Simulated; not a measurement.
# Cu2O: strain energy, fitted

Cu2O, Pn-3m, a = 4.222 Å. The program: PBEsol, PAW, 420 eV, Γ-centred 8×8×8 mesh on 6 atoms, Gaussian smearing 0.02 eV; no spin polarisation. Series: uniaxial strain along a, with b, c and atoms relaxed; x is the strain in per cent. y is the free energy over the unstrained cell, V0 = 12.546 Å³/atom.

```tsv
x (%)	y (meV/atom)
-3.0	?
-2.0	0.41
-1.0	0.12
0.0	0.00
1.0	0.14
2.0	0.43
3.0	0.91
```

**Question.** Fit y = c2 x² + c3 x³ to the other rows, turn c2 into a modulus, and predict the missing energy.

**Answer.** Least squares on the rows shown. y = 0.1039 x² − 0.0005934 x³. In eV per unit strain² c2 is 1.039; this is Young's modulus along the axis (E = ½ Y V0 ε²): 2 × 1.039 × 160.2 / (12.546) = 27 GPa. Energies this small carry numerical noise of a few hundredths of a meV. With a term in x⁴ added, the coefficient of x² becomes 0.1157, 11 % more, which shows how far this figure hangs on the form. At x = -3.0 the fit asked for gives 0.95 meV/atom. The run gave 0.92 meV/atom, so the fit is 0.03 meV/atom too high, within twice the rms miss on the fitted rows (0.02 meV/atom).

Cost: 14 of the runs behind this (inputs of 6 atoms) took 10 s to 2.6 min of wall time each (median 29 s), on one thread of Arm Neoverse V1. The hosts were shared with other jobs. The program was a development build.
